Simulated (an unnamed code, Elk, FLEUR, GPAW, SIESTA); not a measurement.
**One calculation of YN, 5 ways**

```xyz
2
Lattice="0.0000 2.4385 2.4385 2.4385 0.0000 2.4385 2.4385 2.4385 0.0000" Properties=species:S:1:pos:R:3 pbc="T T T"
Y     0.0000    0.0000    0.0000
N     2.4385    2.4385    2.4385
```

Alike in all runs: task equation of state; functional LDA; k mesh 9 × 9 × 9; occupations fermi-dirac, width 0.05 eV; no spin polarisation; no spin-orbit coupling. LDA stands for any of its common fits.

```
                                                                                   program and potentials  plane-wave cutoff (eV)         notes  equilibrium volume (Å³/atom)  bulk modulus (GPa)
                                                                    Elk, all-electron APW+lo, large basis                       -             -                         14.00               182.1
                               GPAW, the program's PAW data sets (release 1.2.1) made for this functional                     800             -                         13.92               181.7
                                                          unnamed, all-electron LAPW, scalar-relativistic                       -             -                         14.00               182.2
                                                                               FLEUR, all-electron, FLAPW                       -             -                         13.99               183.3
SIESTA, files PseudoDojo sr-lda-0.4.1-standard, DZP (energy shift 0.003 Ry; two zetas on semicore shells)                       -  atomic basis                         14.15               178.7
```

The equilibrium volume spans 13.92 (GPAW, the program's PAW data sets (release 1.2.1) made for this functional) to 14.15 Å³/atom (SIESTA, files PseudoDojo sr-lda-0.4.1-standard, DZP (energy shift 0.003 Ry; two zetas on semicore shells)), with all-electron results at 13.99 to 14.00. The bulk modulus spans 178.7 (SIESTA, files PseudoDojo sr-lda-0.4.1-standard, DZP (energy shift 0.003 Ry; two zetas on semicore shells)) to 183.3 GPa (FLEUR, all-electron, FLAPW), with all-electron results at 182.1 to 183.3. Rows in atomic bases carry the error of their basis and grid, which can be large.

The functional is the same throughout but for its coding, so the spread measures potentials, basis and numerics; runs on potential files found faulty are left out.

Wall times with 2 atoms in the input: LDA equation of state in the unnamed code, 52 s on one thread. The hosts were shared, and the unnamed code was a development build.
